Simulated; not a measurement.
Runs of the program on ScAl3. Symmetry: Pm-3m, No. 221, cubic system. The conventional cell has a = 4.088 Å, b = 4.088 Å, c = 4.088 Å, α = 90.00°, β = 90.00°, γ = 90.00°. Sc (site symmetry m-3m) has 12 Al at 2.89 Å as nearest neighbours. Al (site symmetry 4/mmm) is surrounded by 4 Sc at 2.89 Å and 8 Al at 2.89 Å. The cell is a database's computed one.

| level | gap on the mesh (eV) | pressure (GPa) | relaxed volume (Å³/atom) |
| --- | --- | --- | --- |
| revPBE+D3(BJ) | none | 0.0 | (a) |
| RPBE+D3(BJ) | - | 0.0 | (b) |
| BLYP+D4 | - | 0.0 | 16.61 |
| RPBE+D4 | none | 0.0 | 16.59 |
| revPBE+D4 | - | 0.0 | 16.62 |

Alike in all rows: task relaxation of cell and atoms; potentials or basis built-in PAW; no spin polarisation; cell relaxed; k mesh 7 × 7 × 7; cutoff (eV) 420; smearing fermi-dirac 0.05 eV.

Problem. Fill in the values left out.

Solution. (a) 16.28; (b) 14.04.

Caveats: the plane-wave basis is chosen anew once the cell has moved, so the energies of steps on either side of that aren't comparable; the PAW data sets come from PBE, with cores solved anew for the run's functional, which leaves a small shift of forces and pressure; pairwise dispersion overbinds metals, which lowers pressure and volume (some runs); the volume moved by over 15 % (some runs).

A gap of «none» marks a metal or a gap under the smearing width.

Runs at the PBE level aren't shown here.

Wall-clock times with 4 atoms in the input: revPBE+D3(BJ) cell relaxation, 2.7 s; revPBE+D4 cell relaxation, 2.7 s; BLYP+D4 cell relaxation, 2.8 s; RPBE+D4 cell relaxation, 2.9 s; RPBE+D3(BJ) cell relaxation, 3.8 s. They ran on 2 threads of Intel Xeon Platinum 8488C (Sapphire Rapids). The times give a sense of scale, and aren't a controlled comparison. The hosts were shared, so the times are rough. The program was a development build.
